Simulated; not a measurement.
LuVO4: which input changes reach the field gradients?

Cell: a structure deposited in the COD (listed for 973 K).

Space group I4_1/amd:1 (No. 141); a = 7.0395, c = 6.2796 Å.

```
site  Wyckoff  site symmetry       x       y       z
  Lu       4a           -4m2  0.0000  0.5000  0.2500
   V       4b           -4m2  0.0000  0.0000  0.5000
   O      16h            .m.  0.0000  0.1861  0.3316
```

One atom of each set is listed; the run and its k-mesh use a cell of 12 atoms with edges of 5.89, 5.89, 5.89 Å.

Reference run. Computed with an electronic-structure code: DFT, PBE, plane waves and PAW, scalar-relativistic, 420 eV cutoff, Γ-centred 5×5×5 k-points, Fermi–Dirac smearing 0.02 eV.

It gives V_zz (10²¹ V/m²) Lu 13.66 (η 0.00), V -2.73 (η 0.00), O -2.10 (η 0.64). Each of these runs changes the input as listed (caps on SCF iterations aside):

A. scf.mixing.algorithm: not typed → anderson; scf.mixing.beta: not typed → 0.7; scf.mixing.ndim: not typed → 4
B. hamiltonian.hubbard: not typed → {sites: [{species: V, l: d, u_eff: 2.0}], double_counting: fll}

Task: Which of these changes matter for the gradients?

Result: 

| run | Lu V_zz (η) | V V_zz (η) | O V_zz (η) | largest change of a gradient tensor, all atoms | note |
| --- | --- | --- | --- | --- | --- |
| A | 13.66 (0.00) | -2.73 (0.00) | -2.10 (0.64) | 0.00 | converged |
| B | 13.69 (0.00) | -2.78 (0.00) | -2.18 (0.74) | 0.18 | converged |

Run B moves them most, on O (V_zz from -2.10 to -2.18).

On the reference run: The calculated pressure of 5 GPa (PBE) comes largely from the unrelaxed atoms: it is 1.4 GPa once they are relaxed in the same cell. The largest force is 1.6 eV/Å, so the atoms aren't at the calculated equilibrium and relaxing them would move these values. Without spin–orbit coupling the gradients at and beside Lu can be off by some per cent, at some sites by more.

Cost: 4 timed runs behind this (inputs of 12 atoms) needed 13 to 30 s of wall time each, on one thread of Intel Xeon 6975P-C (Granite Rapids). Launch command: `dft run input.yaml --threads 1 --pin off --max-ram 2560MiB --backend cpu --events-out ev --progress --plain --runs-dir out`. The hosts were shared with other jobs. The program was a development build.
